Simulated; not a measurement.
**OsO2**

**What was measured.** A cell as deposited of tetragonal OsO2 (space group P4_2/mnm), temperature not stated, from the Crystallography Open Database (1971, doi:10.1107/S0567740871005466), has a, c = 4.500, 3.184 Å and 10.75 Å³/atom.

Method: PBE, scalar-relativistic; collinear spin; PAW, 420 eV, 6×6×10 k-mesh, Gaussian smearing of 0.05 eV. The datasets are the program's generated set soft_2.

```cif
data_structure
_symmetry_space_group_name_H-M 'P4_2/mnm'
_symmetry_Int_Tables_number 136
_cell_length_a 4.5060
_cell_length_b 4.5060
_cell_length_c 3.2087
_cell_angle_alpha 90.000
_cell_angle_beta 90.000
_cell_angle_gamma 90.000
_cell_volume 65.15
loop_
_atom_site_label
_atom_site_type_symbol
_atom_site_symmetry_multiplicity
_atom_site_Wyckoff_symbol
_atom_site_fract_x
_atom_site_fract_y
_atom_site_fract_z
_atom_site_occupancy
Os1 Os 2 a 0.00000 0.00000 0.00000 1
O1 O 4 f 0.30823 0.30823 0.00000 1
```

The chain of runs began from a cell as deposited in COD, expanded in volume.

Magnetic state: non-magnetic, site spin moments none.

The cell above was scaled in volume, and shape and atoms were relaxed at each volume within its symmetry. Energies are counted from the cell above.

| V (Å³/atom) | ΔE (meV/atom) | P (GPa) |
| --- | --- | --- |
| 10.26 | ? | ? |
| 10.42 | 16.0 | 12.3 |
| 10.64 | 3.8 | 5.8 |
| 10.86 | 0.0 | 0.0 |
| 11.08 | 3.6 | -5.2 |
| 11.29 | 13.9 | -9.9 |
| 11.62 | 40.3 | -15.9 |
| 11.94 | 77.9 | -20.9 |

Problem. Fill in the withheld row.

Solution. ΔE (meV/atom): 31.3, P (GPa): 17.7.

Problem. What do the points give for the equilibrium volume, the bulk modulus and its pressure derivative (third-order Birch–Murnaghan)?

Solution. V0 = 10.86 Å³/atom, B0 = 275 GPa, B0′ = 4.7.

B0·V0 = 275.3 GPa × 10.86 Å³ = 18.65 eV/atom sets the scale: near the minimum ΔE ≈ ½ B0 V0 x², with x = V/V0 − 1, and a pressure of 2.8 GPa squeezes the volume by about 1 %. At the ends of the curve: x = −5.5 % predicts 28.1 meV/atom and the run gives 31.3; x = +10.0 % predicts 93.6 meV/atom and the run gives 77.9. The lopsidedness is anharmonic: atoms resist being pushed together more than being pulled apart.

**Comparison.** The computed cell (4.506, 3.209 Å, 10.86 Å³/atom) differs from the database's by +1.0 % in volume, about +0.3 % in length. PBE usually overestimates volumes by a few per cent.

Scalar-relativistic only: spin–orbit splittings of the heavy atoms' levels are missing. The run is a metal.

Timing: 8 of the runs behind this (inputs of 6 atoms) took 17 to 33 s of wall time each (median 21 s), on 4 threads of Arm Neoverse V1. Launch command: `dft run input.yaml --threads 4 --pin off --max-ram 7168MiB --backend cpu --events-out ev --progress --plain --runs-dir out`. The hosts were shared with other jobs. The program was a development build.
